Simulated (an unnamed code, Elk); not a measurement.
Band structure of RbAu

```
Rb Au
1.0
     4.09800    0.00000    0.00000
     0.00000    4.09800    0.00000
     0.00000    0.00000    4.09800
Rb Au
1 1
Direct
  0.50000 0.50000 0.50000
  0.00000 0.00000 0.00000
```

Atom numbers follow the list: Rb1, Au2.

The cell is a measured one (Crystallography Open Database entry 1517938); the temperature and pressure of the measurement aren't taken into account, and nothing was relaxed.

No spin–orbit coupling, which matters for the heavy atoms here.

Level of theory: Elk 11.2.3 with local patches, DFT, PBE, all-electron APW+lo, Dirac cores, scalar-relativistic bands.

The runs use a Γ-centred 8×8×8 k mesh, Fermi–Dirac smearing of 0.0816 eV, R·Kmax = 8 on the mean sphere radius, lmax = 10, no spin polarisation; local orbitals for empty d or f shells were added to the species files; the unnamed code's LAPW agrees with Elk's plain run of this crystal within 0.15 eV in the gap (where the two part, Elk's levels and gaps are left out).

Points in fractions of the reciprocal vectors of this cell: Γ (0, 0, 0), X (0, 0.5, 0), M (0.5, 0.5, 0), R (0.5, 0.5, 0.5). The path runs Γ–X–M–Γ–R–X–R–M. Energies are in eV from the top of the valence band; (×n) counts levels within 4 meV of each other, which need not be degenerate by symmetry.

(1) List the levels at X between -5 and 5 eV.

(2) List the levels at M between -5 and 5 eV.

(3) List the levels at R between -5 and 5 eV.

(4) What is the band gap?

(5) What is the character of the state at the top of the valence band on the path?

(6) What is the character of the state at the bottom of the conduction band on the path?

Results:

(1) -2.94, -2.83, -2.60 (×2), -2.50, -1.57, 0.26, 4.68, 4.91 (×2).

(2) -3.08, -2.97, -2.72 (×2), -2.28, -1.31, 2.61 (×2), 4.67.

(3) -2.71 (×3), -2.27 (×2), 0.00, 1.65 (×3).

(4) 0.26 eV, indirect from R (0.5, 0.5, 0.5) to X (0, 0.5, 0) (so small a gap may close at points that the mesh and path miss).

(5) Au s 70 % inside the spheres, with 29 % between them (or in higher l).

(6) Au p 17 %, Rb s 7 %, Rb d 2 % inside the spheres, with 74 % between them (or in higher l).

Wall-clock with 2 atoms in the input: unnamed code, 13 s, on one thread of Arm Neoverse V2. The hosts were shared, and the unnamed code was a development build.
